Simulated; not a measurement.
Input and command of a calculation (plane waves; scalar-relativistic PAW potentials unless the input names others):

```yaml
crystal:
  lattice:
    - [-5.3454746784, 0.0, -0.0127530139]
    - [0.0, -3.7183900725, 0.0]
    - [-1.19670796, -0.3718390072, 9.2630582255]
  atoms:
    - { symbol: Zr, position: [0.2851863251, 0.7161004136, 0.3389958635] }
    - { symbol: Zr, position: [0.7148136749, 0.1838995864, 0.6610041365] }
    - { symbol: Se, position: [0.107211642, 0.2339892401, 0.1601075993] }
    - { symbol: Se, position: [0.892788358, 0.6660107599, 0.8398924007] }
    - { symbol: Se, position: [0.5530525495, 0.232948519, 0.1705148102] }
    - { symbol: Se, position: [0.4469474505, 0.667051481, 0.8294851898] }
    - { symbol: Se, position: [0.2369330404, 0.1943834913, 0.5561650873] }
    - { symbol: Se, position: [0.7630669596, 0.7056165087, 0.4438349127] }
basis:
  ecutwfc: 420
kpoints:
  mp_grid: { grid: [7, 10, 4] }
hamiltonian:
  xc: pbe
  dispersion: d3bj
scf:
  occupations: { method: gaussian, width: 0.15 }
  NELM: 400
  max_iter: 60
output:
  forces: true
  eigenvalues: true
  stress: true
```

```bash
dft run input.yaml --threads 2 --pin off --max-ram 5120MiB --backend cpu --events-out ev --progress --plain --runs-dir out
```

**Question.** What will the program do with this input?

**Answer.** The program refuses it, because of a keyword of another program (scf.NELM: not typed → 400). Without that key it is accepted.

Abridged log:
```
Error: YAML parse error: error: line 24 column 3: unknown field `NELM`, expected one of max_iter, algorithm, n_extra_bands, self_checks, convergence, lower_state_search, omitted_lower_state_checks, lower_solution_reach, mixing, occupations, eigensolver, initial_density, exx
  --> <input>:24:3
   |
22 | scf:
23 |   occupations: { method: gaussian, width: 0.15 }
24 |   NELM: 400
   |   ^ unknown field `NELM`, expected one of max_iter, algorithm, n_extra_bands, self_checks, convergence, lower_state_search, omitted_lower_state_checks, lower_solution_reach, mixing, occupations, eigensolver, initial_density, exx
25 |   max_iter: 60
26 | output:
   |
```